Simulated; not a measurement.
A run of the program is set up as follows.

The input input.yaml:

```yaml
crystal:
  lattice:
    - [5.0690738885, 0.0, 0.0]
    - [-2.5345369442, 4.3899467611, 0.0]
    - [0.0, 0.0, 8.55848854]
  atoms:
    - { symbol: Si, position: [0.3333333333, 0.6666666667, 0.4371258] }
    - { symbol: Si, position: [0.3333333333, 0.6666666667, 0.0628742] }
    - { symbol: Si, position: [0.6666666667, 0.3333333333, 0.5628742] }
    - { symbol: Si, position: [0.6666666667, 0.3333333333, 0.9371258] }
    - { symbol: O, position: [0.421258745, 0.0, 0.0] }
    - { symbol: O, position: [0.3333333333, 0.6666666667, 0.25] }
    - { symbol: O, position: [0.6666666667, 0.3333333333, 0.75] }
    - { symbol: O, position: [0.0, 0.578741255, 0.5] }
    - { symbol: O, position: [0.578741255, 0.578741255, 0.0] }
    - { symbol: O, position: [0.578741255, 0.0, 0.5] }
    - { symbol: O, position: [0.421258745, 0.421258745, 0.5] }
    - { symbol: O, position: [0.0, 0.421258745, 0.0] }
kpoints:
  mp_grid: { grid: [6, 6, 3] }
  band_path:
    path:
      - [0.0, 0.0, 0.0]
      - [0.5, 0.0, 0.0]
      - [0.3333333333, 0.3333333333, 0.0]
      - [0.0, 0.0, 0.0]
      - [0.0, 0.0, 0.5]
      - [0.5, 0.0, 0.5]
      - [0.3333333333, 0.3333333333, 0.5]
      - [0.0, 0.0, 0.5]
    npoints: 8
scf:
  occupations: { method: fermi_dirac, width: 0.05 }
hamiltonian:
  xc: r2scan
  pseudopotentials: { kind: all_electron, lapw: { basis_error: 0.002 } }
output:
  forces: true
  stress: true
  eigenvalues: true
```

Potentials or basis: all-electron LAPW, scalar-relativistic.

Run with:

```console
$ dft run input.yaml --threads 8 --pin off --max-ram 24576MiB --backend cpu --events-out ev --progress --plain --runs-dir out
```

**Question.** Estimate the pressure.

**Answer.** 0.1 GPa.

**Question.** What does it give for the largest force?

**Answer.** 0.034 eV/Å.

**Question.** Estimate the band gap on the k mesh.

**Answer.** 6.21 eV, indirect (least direct gap 6.22 eV).

Forces on the atoms (eV/Å):
```
Si   0.000  0.000  0.020
Si   0.000  0.000 -0.020
Si   0.000  0.000 -0.020
Si   0.000  0.000  0.020
O   -0.034  0.000  0.000
O    0.000  0.000  0.000
O    0.000  0.000  0.000
O   -0.017  0.029  0.000
O    0.017  0.029  0.000
O    0.034  0.000  0.000
O   -0.017 -0.029  0.000
O    0.017 -0.029  0.000
```

r2SCAN opens gaps a little over a GGA but as a rule still falls short of measured ones.

Cost: the r2SCAN band structure behind this (12 atoms in its input) took 3.2 min of wall time on 8 threads of AMD EPYC (Zen 3), with a peak memory of 2.2 GiB. The host was shared with other jobs. The program was a development build.
